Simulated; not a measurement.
A crystal relaxed with r2SCAN in a PAW code has space group P2_1/c (No. 14) and a = 5.770 Å, b = 5.806 Å, c = 5.870 Å, β = 111.3°.

```tsv
atom	site	x	y	z
Xx	4e	0.1578	0.8817	0.8702
Xx	4e	0.3346	0.3765	0.1881
Ir	4e	0.2721	0.4989	0.7916
```

r2SCAN gives an indirect gap of 0.75 eV, from E to Γ; the least direct gap is 1.73 eV at Y₂. With HSE06 the valence top lies at E and the conduction bottom at Γ, 1.17 eV higher; the smallest vertical gap, at D, is 2.20 eV. With PBE the valence top lies at E and the conduction bottom at Γ, 0.67 eV higher; the smallest vertical gap, at Y₂, is 1.57 eV. Meshes: r2SCAN 6×4×6, HSE06 4×4×4, PBE 6×4×6. r2SCAN's ε∞ is a tensor with principal values 14.3, 15.2, 15.6.

Question: Which element is Xx?
A. Sb
B. P
C. As
D. N

Answer: B. Xx is P: IrP₂ (P2_1/c) from a database structure. P is surrounded by 1 P at 2.22 Å and 3 Ir at 2.41–2.42 Å; P is surrounded by 1 P at 2.22 Å and 3 Ir at 2.33–2.34 Å; Ir is surrounded by 6 P at 2.33–2.42 Å.

Spin-unpolarised throughout; all numbers are computed.

No spin-orbit coupling is included; it can move band edges with weight on the heavy atoms by tenths of an eV.

The meshes of the hybrids are coarse, so their gaps aren't converged to the digits shown.

For a response run the program warns that the ground state's bands aren't all converged, so ε∞ carries an extra error.

Timing: 7 timed runs behind this (inputs of 12 atoms) needed 13 s to 2 min of wall time each (median 18 s), on one NVIDIA H100 GPU, with 2 threads of AMD EPYC 7R13 (Zen 3). For example: r2SCAN single point, 13 s; PBE band structure, 14 s; r2SCAN relaxation, 17 s; PBE relaxation, 18 s; HSE06 single point, 1.7 min. The times give a sense of scale, and aren't a controlled comparison. The hosts were shared, and the program was a development build.
